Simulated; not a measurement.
TaF3:

```xyz
4
Lattice="3.9012 0.0000 0.0000 0.0000 3.9012 0.0000 0.0000 0.0000 3.9012" Properties=species:S:1:pos:R:3 pbc="T T T"
Ta    0.0000    0.0000    0.0000
F     0.0000    0.0000    1.9506
F     0.0000    1.9506    0.0000
F     1.9506    0.0000    0.0000
```

Program: an electronic-structure code. Alike in all runs: task band structure; potentials or basis all-electron LAPW, scalar-relativistic; no spin polarisation; cell as given; k mesh 7 × 7 × 7; cutoff (eV) 467; smearing fermi-dirac 0.05 eV; basis error allowed 0.002 eV/atom.

Problem. Order these runs on this cell by their pressure, lowest first.
A. level PBEsol
B. level r2SCAN
C. level LDA
D. level PBE

Solution. C (15.6 GPa), A (20.5 GPa), B (22.3 GPa), D (25.7 GPa).

Run times: 4 timed runs behind this (inputs of 4 atoms) took 21 to 26 s of wall time each, on 2 threads of Arm Neoverse V2. The hosts were shared, so the times are rough. The program was a development build.
